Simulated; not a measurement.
Independent-particle absorption of MgZnO$_{2}$ (P3m1, a = 3.299 Å, b = 3.299 Å, c = 5.203 Å, α = 90.00°, β = 90.00°, γ = 120.00°), no local fields or excitons, 0.1 eV broadening. Level of theory: DFT PBE, scalar-relativistic, plane waves, PAW.

Plane waves to 420 eV, a k mesh through Γ of 9×9×6 on the computed 4-atom cell and Gaussian smearing (0.02 eV); no spin polarisation. The spectrum is summed on a 14×14×9 mesh.

```yaml
crystal:
  lattice:
    - [3.29881, 0.00000, 0.00000]
    - [-1.64941, 2.85686, 0.00000]
    - [0.00000, 0.00000, 5.20337]
  atoms:
    - { symbol: Mg, position: [0.33333, 0.66667, 0.49683] }
    - { symbol: Zn, position: [0.66667, 0.33333, 0.00375] }
    - { symbol: O, position: [0.33333, 0.66667, 0.88239] }
    - { symbol: O, position: [0.66667, 0.33333, 0.38903] }
```

```tsv
photon energy (eV)	ε2,zz
0.0	0.00
0.4	0.00
0.8	0.00
1.2	0.00
1.6	0.00
2.0	0.43
2.4	1.02
2.8	1.17
3.2	1.23
3.6	1.26
4.0	1.27
4.4	1.29
4.8	1.31
5.2	1.37
5.6	1.47
6.0	1.67
6.4	2.07
6.8	3.13
7.2	3.44
7.6	3.11
8.0	2.71
8.4	2.59
8.8	2.73
9.2	3.27
9.6	1.83
10.0	2.12
10.4	2.90
10.8	4.51
11.2	2.42
11.6	2.55
12.0	3.79
12.4	2.73
12.8	1.98
13.2	2.56
13.6	2.40
14.0	3.65
```

The strongest peak lies near 10.8 eV. ε∞ (xx, yy, zz) = 3.9, 3.9, 3.9.

Cost: 1 run of about 2.5 core-minutes, on Arm Neoverse V2 (shared hosts).